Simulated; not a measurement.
The cell is a 17-atom cell of Ba4Zr3S10 (I4/mmm) from a materials database; cell and atoms were relaxed with r2SCAN. It is tetragonal, I4/mmm (No. 139); a = 5.021 Å, c = 35.761 Å in the conventional setting, 26.51 Å³ an atom. Ba is surrounded by 12 S at 3.49–3.59 Å; Ba is surrounded by 9 S at 3.11–3.58 Å; Zr is surrounded by 6 S at 2.51–2.52 Å; Zr is surrounded by 6 S at 2.50–2.59 Å; S is surrounded by 2 Zr at 2.51 Å and 4 Ba at 3.32–3.59 Å; S is surrounded by 2 Zr at 2.51 Å and 4 Ba at 3.49 Å; S is surrounded by 1 Zr at 2.50 Å and 5 Ba at 3.11–3.58 Å; S is surrounded by 2 Zr at 2.52–2.59 Å and 4 Ba at 3.55 Å.

```xyz
17
Lattice="-2.5104 2.5104 17.8805 2.5104 -2.5104 17.8805 2.5104 2.5104 -17.8805" Properties=species:S:1:pos:R:3 pbc="T T T"
Ba    0.0000    0.0000   15.4608
Ba    0.0000    0.0000   20.3002
Ba    0.0000    0.0000   10.7299
Ba    0.0000    0.0000   25.0311
Zr    0.0000    0.0000    0.0000
Zr    0.0000    0.0000   30.6501
Zr    0.0000    0.0000    5.1110
S     2.5104    0.0000   12.8973
S     2.5104    0.0000    4.9832
S     0.0000    2.5104    4.9832
S     0.0000    2.5104   12.8973
S     0.0000    2.5104    0.0000
S     2.5104    0.0000    0.0000
S     0.0000    0.0000    7.6154
S     0.0000    0.0000   33.2419
S     0.0000    0.0000    2.5191
S     0.0000    0.0000   28.1456
```

3 runs of the program on this cell differ in the functional (and in the settings that go with it). Levels are in eV from each run's valence top; v1 is the last filled band, c1 the first empty one.

Run A, mean stress 0.0 GPa (compression positive):
```
point     v5     v3     v1    c1    c2    c3
    Γ  -0.75  -0.37  -0.37  0.77  0.79  0.97
    X  -0.29  -0.12   0.00  3.28  3.31  3.47
    P  -0.29  -0.06  -0.05  3.29  3.29  3.51
```

Run B, mean stress +0.3 GPa (compression positive):
```
point     v5     v3     v1    c1    c2    c3
    Γ  -0.71  -0.34  -0.33  0.48  0.50  0.67
    X  -0.28  -0.13   0.00  2.96  2.98  3.13
    P  -0.28  -0.05  -0.05  2.97  2.97  3.14
```

Run C, mean stress -0.7 GPa (compression positive):
```
point     v5     v3     v1    c1    c2    c3
    Γ  -0.78  -0.39  -0.38  1.21  1.23  1.42
    X  -0.29  -0.13   0.00  3.92  3.93  4.15
    P  -0.29  -0.05  -0.05  3.92  3.92  4.17
```

Question: Match the runs to PBE, r2SCAN, HSE06.

Answer: A is r2SCAN, B is PBE, C is HSE06. In order of the gap: PBE 0.48, r2SCAN 0.77, HSE06 1.21 eV. The stress vanishes for r2SCAN, which relaxed the cell.

No spin polarisation and no zero-point or thermal motion.

Spin-orbit coupling is left out.

The stress of a hybrid is loosely converged in these runs.

Wall times with 17 atoms in the input: PBE band structure, 33 s; r2SCAN single point, 38 s; r2SCAN relaxation, 41 s; PBE relaxation, 75 s; HSE06 single point, 8.7 min. They ran on one NVIDIA H100 GPU, with 2 threads of AMD EPYC 7R13 (Zen 3). The times give a sense of scale, and aren't a controlled comparison. The hosts were shared, so the times are rough. The program was a development build.
